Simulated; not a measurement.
Crystal: GaNi.

```
Ga Ni
1.0
     2.88600    0.00000    0.00000
     0.00000    2.88600    0.00000
     0.00000    0.00000    2.88600
Ga Ni
1 1
Direct
  0.00000 0.00000 0.00000
  0.50000 0.50000 0.50000
```

Base run:

* Program: an electronic-structure code
* Functional: PBE
* Potentials or basis: built-in PAW
* Cutoff: 420 eV (not typed: the program's choice for these potentials)
* k mesh: 8 × 8 × 8
* Occupations: fermi-dirac, width 0.05 eV
* Spin: collinear spin, ferromagnetic start
* Starting moments: [0.0, 1.2] μB
* Fixed moment: 1.2 μB

Its results: pressure 14.4 GPa; site moments Ga +0.15; Ni +0.87 μB.

**Question.** The run is repeated on the same cell with these changes: fixed moment from 1.2 μB to 1.5 μB; moments at the start from [0.0, 1.2] to [0.0, 1.5]. What comes out?

**Answer.** Pressure 19.3 GPa; site moments Ga +0.20; Ni +1.06 μB.

Caveats: the total moment is fixed, so each spin has its own Fermi level; the thresholds are loose for stress.

Of two timed runs behind this (PBE single point; inputs of 2 atoms), the shorter took 1.3 s of wall time and the longer 1.4 s, on 2 threads of Arm Neoverse V2. The hosts were shared, and the program was a development build.
